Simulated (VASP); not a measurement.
The system is Zr.

```
CELL_PARAMETERS angstrom
-1.81000 1.81000 1.81000
1.81000 -1.81000 1.81000
1.81000 1.81000 -1.81000
ATOMIC_POSITIONS crystal
Zr 0.00000 0.00000 0.00000
```

This isn't the form of Zr at room conditions, which is hcp.

```yaml
Program: VASP 6.6.1
Task: relaxation of cell and atoms
Functional: r2SCAN
Potentials_or_basis: VASP PAW PBE potentials, release 64 (Zr_sv)
Cutoff: 600 eV
k_mesh: 10 × 10 × 10
Occupations: methfessel-paxton, width 0.1 eV
Spin: no spin polarisation
```

At the start: pressure -2.6 GPa; volume 23.72 Å³/atom.

Question: How do energy, volume and symmetry change on relaxing?

Answer: Over 3 steps the energy falls by 5.9 meV/atom and the volume is 22.98 Å³/atom (-3.1 %); space group Im-3m (No. 229, to 0.05 Å).

Step by step:
```csv
step,energy change (eV),largest force (eV/Å),pressure (GPa),volume (Å³)
1,0.0000,0.0000,-2.56,23.72
2,-0.0028,0.0000,1.80,22.44
3,-0.0059,0.0000,-0.01,22.98
```

Final structure:
```
CELL_PARAMETERS angstrom
-1.79101 1.79101 1.79101
1.79101 -1.79101 1.79101
1.79101 1.79101 -1.79101
ATOMIC_POSITIONS crystal
Zr 0.00000 0.00000 0.00000
```

Caveat: the PAW data sets were made with another functional, which shifts forces and pressure a little.

Timing: the r2SCAN cell relaxation behind this took 2.5 min of wall time on one MPI rank of AMD EPYC 9R45 (Zen 5). Launch command: `mpirun -np 1 vasp_std > vasp.out`. The host was shared, so the time is rough.
